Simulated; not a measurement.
# Uniaxial strain in TaNO

Cell: an entry of the Crystallography Open Database (COD), ions relaxed with PBE at fixed cell.

```
Ta N O
1.0
     6.49310   -1.94545    0.00000
     6.49310    1.94545    0.00000
    -2.01263    0.00000    6.41719
Ta N O
4 4 4
Direct
  0.60279 0.60279 0.20760
  0.39721 0.39721 0.79240
  0.31029 0.31029 0.19477
  0.68971 0.68971 0.80523
  0.75950 0.75950 0.14821
  0.24050 0.24050 0.85179
  0.44546 0.44546 0.13675
  0.55454 0.55454 0.86325
  0.13382 0.13382 0.21104
  0.86618 0.86618 0.78896
  0.35975 0.35975 0.49327
  0.64025 0.64025 0.50673
```

Sites (sets of like atoms) are named by element and the number of their first atom in this list.

Method: Kohn–Sham DFT, PBE, plane waves and PAW, scalar-relativistic, 420 eV cutoff, Γ-centred 8×8×5 k-points, Fermi–Dirac smearing 0.02 eV.

The cell is stretched along z (the third Cartesian axis of the run's cell), x and y held, and the ions relax again each time. Tension counts as positive.

```
strain along z (%)  stress along z (GPa)  stress along x (GPa)  gap on the k-mesh (eV)
                -3                     ?                     ?                       ?
                -2                 -12.4                  -7.8                    2.29
                -1                  -7.5                  -6.3                    2.26
                 0                  -3.0                  -4.8                    2.23
                +1                   1.2                  -3.2                    2.20
                +2                   5.0                  -1.8                    2.16
                +3                   8.4                  -0.5                    2.08
```

(1) Estimate the row at -3 % from the others.

Results:

(1) stress along z (GPa): -17.7; stress along x (GPa): -9.4; gap on the k-mesh (eV): 2.31. Worked: parabolas through the other 6 rows give -17.7 and -9.5 GPa at -3 %. Their slopes at zero strain are 436 GPa (the stiffness along z) and 150 GPa (the coupling of z to x). They hold at this cell, where the calculated pressure is 3.3 GPa. The gap closes by 33 meV per per cent of stretch between the rows next to zero strain; the parabola gives 2.29 eV for the withheld row.

PBE gaps are too small, by a third to a half in many semiconductors; their changes with strain are better.

All values belong to this cell and structure model.

Run times: 7 timed runs behind this (inputs of 12 atoms) took 31 to 64 s of wall time each (median 50 s), on 4 threads of Intel Xeon 6975P-C (Granite Rapids). Launch command: `dft run input.yaml --threads 4 --pin off --max-ram 8192MiB --backend cpu --events-out ev --progress --plain --runs-dir out`. The hosts were shared, and the program was a development build.
